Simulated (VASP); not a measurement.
A run of VASP 6.6.1:

The input INCAR:

```
  ALGO = Normal
  EDIFF = 1E-6
  ENCUT = 520
  GGA = PE
  ISIF = 2
  ISMEAR = 0
  LASPH = True
  LCHARG = False
  LREAL = False
  LWAVE = False
  NBANDS = 11
  NELM = 100
  PREC = Accurate
  SIGMA = 0.05
```

KPOINTS

```
k-points
0
Gamma
  10 10 10
```

Contents of POSCAR:

```
MgTe
1.0
    0.0000000000      2.9723952200      2.9723952200
    2.9723952200      0.0000000000      2.9723952200
    2.9723952200      2.9723952200      0.0000000000
Mg Te
1 1
Direct
   -0.0252321762     -0.0252321762      0.0252321762
    0.5000000000      0.5000000000      0.5000000000
```

Potentials or basis: VASP PAW PBE potentials, release 64 (Mg, Te).

Run with:

```console
$ cat potpaw_PBE.64/Mg/POTCAR potpaw_PBE.64/Te/POTCAR > POTCAR
$ mpirun -np 1 vasp_std > vasp.out
```

Hardware: 1 thread of Intel(R) Xeon(R) 6975P-C (Granite Rapids), on a shared host.

Problem. How long does it take, and how much memory?

Solution. Wall time 20 s on 1 thread of Intel(R) Xeon(R) 6975P-C (Granite Rapids), with other jobs on the host, peak memory 0.21 GiB. Counts: scf iterations 11, k points 102.
